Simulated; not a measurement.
The system is CaSi3Ir.

```
Ir Ca Si
1.0
    -2.09450    2.09450    4.94328
     2.09450   -2.09450    4.94328
     2.09450    2.09450   -4.94328
Ir Ca Si
1 1 3
Direct
  0.64712 0.64712 0.00000
  0.99997 0.99997 0.00000
  0.75904 0.25904 0.50000
  0.25904 0.75904 0.50000
  0.40895 0.40895 0.00000
```

The cell is a database's computed one.

Base run:

* Program: an electronic-structure code
* Functional: revPBE
* Potentials or basis: built-in PAW
* Cutoff: 420 eV (not typed: the program's choice for these potentials)
* k mesh: 7 × 7 × 7
* Occupations: fermi-dirac, width 0.05 eV
* Spin: no spin polarisation

Its results: band gap on the k mesh none (metal or under the smearing width); pressure 3.4 GPa; largest force 0.124 eV/Å.

Task: The run is repeated on the same cell with these changes: functional from revPBE to r2SCAN; cutoff from 420 eV (not typed: the program's choice for these potentials) to 500 eV (not typed: the program's choice for these potentials). What comes out?

Result: Band gap on the k mesh none (metal or under the smearing width); pressure -0.4 GPa; largest force 0.164 eV/Å.

Caveats: spin-orbit coupling is left out, which moves the levels of the heavy elements; the PAW data sets come from PBE, with cores solved anew for the run's functional, which leaves a small shift of forces and pressure.

Wall times with 5 atoms in the input: revPBE band structure, 33 s; r2SCAN band structure, 37 s. They ran on 2 threads of Arm Neoverse V1. Launch command: `dft run input.yaml --threads 2 --pin off --max-ram 5632MiB --backend cpu --events-out ev --progress --plain --runs-dir out`. Each time covers all that its run computed. The hosts were shared with other jobs. The program was a development build.
